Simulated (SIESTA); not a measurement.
TaC under changes of volume

One of the cells (11.205 Å³/atom); the others are scaled copies at fixed shape and fractional positions:

```
Ta C
1.0
     0.00000    2.23772    2.23772
     2.23772    0.00000    2.23772
     2.23772    2.23772    0.00000
Ta C
1 1
Direct
  0.00000 0.00000 0.00000
  0.50000 0.50000 0.50000
```

* Program: SIESTA 5.4.2
* Functional: PBEsol
* Potentials or basis: PseudoDojo 0.4 standard (PBEsol files)
* Basis: DZP (energy shift 0.003 Ry; two zetas on semicore shells)
* Grid cutoff: 800 Ry
* Energy shift: 0.003 Ry
* k mesh: 10 × 10 × 10
* Occupations: fermi-dirac, width 0.05 eV
* Spin: no spin polarisation

| volume (Å³/atom) | energy over the lowest point (meV/atom) | pressure (GPa) |
| --- | --- | --- |
| 10.326 | 55.50 | 26.5 |
| 10.546 | ? | ? |
| 10.766 | 6.65 | 9.7 |
| 11.205 | 0.00 | -4.3 |
| 11.425 | 9.94 | -10.0 |
| 11.645 | 27.46 | -15.5 |

What does the run at 10.546 Å³/atom give?

Energy over the lowest point 25.36 meV/atom; pressure 17.7 GPa.

Worked out: A Birch-Murnaghan fit of order 3 (a polynomial in V^(-2/3)) to the other rows has its minimum at 11.06 Å³/atom with B0 = V·E''(V) = 334 GPa and B' = 4.4. It gives 25.21 meV/atom at 10.546 Å³/atom, against the run's 25.36, and -dE/dV = 17.6 GPa, against 17.7.

Energies are extrapolated to zero smearing.

Caveats: short orbitals over semicore shells can move pressures by several GPa; the basis of atomic orbitals isn't converged, which shifts pressures, moduli and gaps.

Time and hardware: 6 timed runs behind this (PBEsol single point; inputs of 2 atoms) took 43 to 49 s of wall time each (median 46 s), on one thread of AMD EPYC 9R45 (Zen 5). Launch command of the longest: `siesta < TaC.fdf > TaC.out 2>&1`. The hosts were shared, so the times are rough.
